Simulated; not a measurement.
**ZrGa3 under pressure: fit and missing row**

ZrGa3, I4/mmm, a = 3.862 Å, c = 9.038 Å. The structure is a COD entry; whether it is the stable form wasn't checked. The program: PBEsol, PAW, 420 eV, Γ-centred 14×14×14 mesh on 4 atoms, Gaussian smearing 0.10 eV; no spin polarisation. Cell and atoms are relaxed at each pressure, and no other structure is tried, so the rows at high pressure may lie past a change of phase.

```
V (Å³/atom) P (GPa)
          ?    40.00
     14.731    20.03
     15.610    10.00
     16.167     5.00
     16.556     2.01
     16.848     0.00
     17.171    -2.00
```

**Question.** Take V0 = 16.848 Å³/atom, fit the third-order Birch–Murnaghan form to the other rows, and predict the missing volume.

**Answer.** With the Eulerian strain f = ½[(V0/V)^(2/3) − 1] and y = P/[3f(1 + 2f)^(5/2)], the form is the line y = B0 + 1.5 B0 (B0′ − 4) f. Rows (f, y): 0.04682, 114.0; 0.02610, 112.5; 0.01394, 111.6; 0.00586, 111.1; -0.00629, 109.4. Means f = 0.01729, y = 111.72; Σ(Δf)² = 0.001648, ΣΔfΔy = 0.1364; the slope is their ratio. y = 110.3 + 82.79 f GPa, so B0 = 110.3 GPa and B0′ = 4 + 2 × (82.79)/(3 × 110.3) = 4.50. P = 40.00 GPa is met at f = 0.07906 (y = 116.85), so V = V0 (1 + 2f)^(−3/2) = 13.518 Å³/atom. The run gave 13.506 Å³/atom, so the fit is 0.012 Å³/atom too high, 0.33 % of the span of the series, against an rms of 0.001 Å³/atom on the fitted rows. The row lies outside the fitted range. A fourth-order term fitted to the same rows gives P = 39.56 GPa at this row's volume (the line 40.25, the run 40.00), no gain.

The mesh isn't the same in all rows (14×14×14, 16×16×16).

Time and hardware: 7 of the runs behind this (inputs of 4 atoms) needed 90 s to 3.2 min of wall time each (median 97 s), on one thread of Arm Neoverse V2. Of these: PBEsol cell relaxation, 3.2 min. Launch command of the longest: `dft run input.yaml --threads 1 --pin off --max-ram 3072MiB --backend cpu --events-out ev --progress --plain --runs-dir out`. The hosts were shared with other jobs. The program was a development build.
